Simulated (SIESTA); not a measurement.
SbAs:

```xyz
2
Lattice="2.0128 1.1621 3.6123 -2.0128 1.1621 3.6123 0.0000 -2.3241 3.6123" Properties=species:S:1:pos:R:3 pbc="T T T"
Sb    0.0000    0.0000    5.4185
As    0.0000    0.0000    0.0000
```

Measurements of this composition are mostly on another form, of space group No. 160.

| Property | Result |
| --- | --- |
| Program | SIESTA 5.4.2 |
| Task | relaxation of cell and atoms |
| Functional | PBEGcGxHEG |
| Potentials or basis | PseudoDojo 0.4 standard (PBE files) |
| Basis | SZP (energy shift 0.002 Ry) |
| Grid cutoff | 500 Ry |
| Energy shift | 0.002 Ry |
| k mesh | 8 × 8 × 8 |
| Occupations | fermi-dirac, width 0.05 eV |
| Spin | no spin polarisation |

At the start: pressure -2.2 GPa; volume 25.35 Å³/atom.

Where does the relaxation end?

Over 9 steps the energy falls by 18.6 meV/atom and the volume is 24.77 Å³/atom (-2.3 %); space group R-3m (No. 166, to 0.05 Å).

Step by step:
```tsv
step	energy change (eV)	largest force (eV/Å)	pressure (GPa)	volume (Å³)
1	0.0000	0.0000	-2.17	50.69
2	-0.0071	0.0000	-1.77	50.32
3	-0.0222	0.0000	1.61	48.35
4	-0.0250	0.0000	0.82	48.85
5	-0.0275	0.0000	0.24	49.22
6	-0.0325	0.0000	-0.69	49.87
7	-0.0354	0.0000	-0.85	49.97
8	-0.0373	0.0000	-0.19	49.63
9	-0.0372	0.0000	-0.01	49.54
```

Final structure:
```xyz
2
Lattice="2.0523 1.1849 3.3951 -2.0523 1.1849 3.3951 0.0000 -2.3697 3.3951" Properties=species:S:1:pos:R:3 pbc="T T T"
Sb    0.0000    0.0000    5.0927
As    0.0000    0.0000    0.0000
```

Caveat: the potentials were made for another functional, which shifts forces and pressure; the basis of atomic orbitals isn't converged, which shifts pressures, moduli and gaps.

The PBEGcGxHEG cell relaxation behind this (2 atoms in its input) needed 2.4 min of wall time on one thread of Arm Neoverse V2. The host was shared with other jobs.
